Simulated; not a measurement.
**MgAu: energy and pressure over a range of volumes**

An exercise on one series of results from a longer session: the logs are not shown, and one member is left open.

Method: DFT PBE, scalar-relativistic.

## Starting point

Symmetry: Pm-3m, No. 221, cubic system. Conventional cell: a = 3.259 Å, b = 3.259 Å, c = 3.259 Å, α = 90.00°, β = 90.00°, γ = 90.00°. Mg (site symmetry m-3m) has 8 Au at 2.82 Å as nearest neighbours. Around Au (site symmetry m-3m) lie 8 Mg at 2.82 Å.

As a file:

```cif
data_structure
_symmetry_space_group_name_H-M 'Pm-3m'
_symmetry_Int_Tables_number 221
_cell_length_a 3.2590
_cell_length_b 3.2590
_cell_length_c 3.2590
_cell_angle_alpha 90.000
_cell_angle_beta 90.000
_cell_angle_gamma 90.000
_cell_volume 34.61
loop_
_atom_site_label
_atom_site_type_symbol
_atom_site_symmetry_multiplicity
_atom_site_Wyckoff_symbol
_atom_site_fract_x
_atom_site_fract_y
_atom_site_fract_z
_atom_site_occupancy
Mg1 Mg 1 b 0.50000 0.50000 0.50000 1
Au1 Au 1 a 0.00000 0.00000 0.00000 1
```

The file gives the conventional cell by its symmetry; the runs use the cell typed in the input.

The cell is a deposited one (Crystallography Open Database entry 9008804); the temperature and pressure of the measurement aren't taken into account, and nothing was relaxed.

Atoms are numbered in the order of the input: Mg1, Au2.

The first run:

The input, input.yaml:

```yaml
crystal:
  lattice:
    - [3.2037520387, 0.0, 0.0]
    - [0.0, 3.2037520387, 0.0]
    - [0.0, 0.0, 3.2037520387]
  atoms:
    - { symbol: Mg, position: [0.5, 0.5, 0.5] }
    - { symbol: Au, position: [0.0, 0.0, 0.0] }
kpoints:
  mp_grid: { grid: [13, 13, 13] }
scf:
  occupations: { method: fermi_dirac, width: 0.05 }
hamiltonian:
  xc: pbe
  pseudopotentials: { kind: all_electron, lapw: { basis_error: 0.00025 } }
output:
  forces: true
  stress: true
  eigenvalues: true
```

Launch:

```sh
dft run input.yaml --threads 1 --pin off --max-ram 2048MiB --backend cpu --events-out ev --progress --plain --runs-dir out
```

Among the steps run: Volume × 0.95, LAPW; Volume × 0.95, PAW; Volume × 0.95, crystal datasets; Volume × 0.975, LAPW; Volume × 0.975, PAW; Volume × 1.025, LAPW; Volume × 1.025, PAW; Volume × 1.05, LAPW; Volume × 1.05, PAW; Volume × 1.05, crystal datasets.

One table of the session follows, with a row left open; its other results are not shown here.

```
          method  volume (Å³/atom)  pressure (GPa)
            LAPW            16.442            9.48
            LAPW            16.874            6.42
            LAPW            17.307            3.76
            LAPW            17.740            1.44
            LAPW            18.172           -0.58
             PAW            16.442               ?
             PAW            16.874            6.45
             PAW            17.307            3.79
             PAW            17.740            1.47
             PAW            18.172           -0.55
crystal datasets            16.442            9.49
crystal datasets            17.307            3.76
crystal datasets            18.172           -0.57
```

Estimate the missing values for PAW, 16.442.

As computed: pressure (GPa): 9.52. In the column «pressure (GPa)» it is the highest.

Caveats from the session: Warnings in the runs' records: gradients without spin orbit, crystal datasets made.

Cost: 13 timed runs behind this (inputs of 2 atoms) took 4.4 to 53 s of wall time each (median 13 s), on one thread (processor not recorded). The program was a development build.
